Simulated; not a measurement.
**What moves the pressure of YbAg?**

```
CELL_PARAMETERS angstrom
3.64380 0.00000 0.00000
0.00000 3.64380 0.00000
0.00000 0.00000 3.64380
ATOMIC_POSITIONS crystal
Yb 0.50000 0.50000 0.50000
Ag 0.00000 0.00000 0.00000
```

Atom numbers follow the list: Yb1, Ag2.

The conventional cell has a = 3.644 Å, b = 3.644 Å, c = 3.644 Å, α = 90.00°, β = 90.00°, γ = 90.00°. Around Yb (atom 1) lie 8 Ag at 3.16 Å. Ag (atom 2) is surrounded by 8 Yb at 3.16 Å.

The cell is the one relaxed in the Materials Project (mp-2266), not relaxed further here; entries there can be hypothetical.

Semilocal functionals without a Hubbard term describe localised f shells poorly; where the shell is localised, the real material differs.

Computed with DFT, LDA, all-electron LAPW, scalar-relativistic.

Settings: a Γ-centred 10×10×10 k mesh, Fermi–Dirac smearing of 0.05 eV, basis error target 1 meV/atom, no spin polarisation.

Spin–orbit coupling is off unless a change turns it on.

In this reference run the pressure is -5.6 GPa (positive in compression). Each change below is made alone, on the same k mesh, with fractional coordinates held unless an atom is moved; x, y and z are the Cartesian axes.

(1) Order the changes by the shift of the pressure, most negative first.
A. volume scaled by 0.975
B. functional pbesol
C. no relativity
D. functional r2scan
E. spin-orbit coupling on
F. functional pbe

Results:

(1) E (-0.6 GPa), A (+1.0 GPa), B (+2.8 GPa), D (+4.4 GPa), F (+6.3 GPa), C (+8.1 GPa).

Cost: 7 timed runs behind this (inputs of 2 atoms) took 7.2 s to 1.8 min of wall time each (median 15 s), on one thread of Arm Neoverse V1 (where recorded). Launch command: `dft run input.yaml --threads 1 --pin off --max-ram 3072MiB --backend cpu --events-out ev --progress --plain --runs-dir out`. Some hosts were shared with other jobs. The program was a development build.
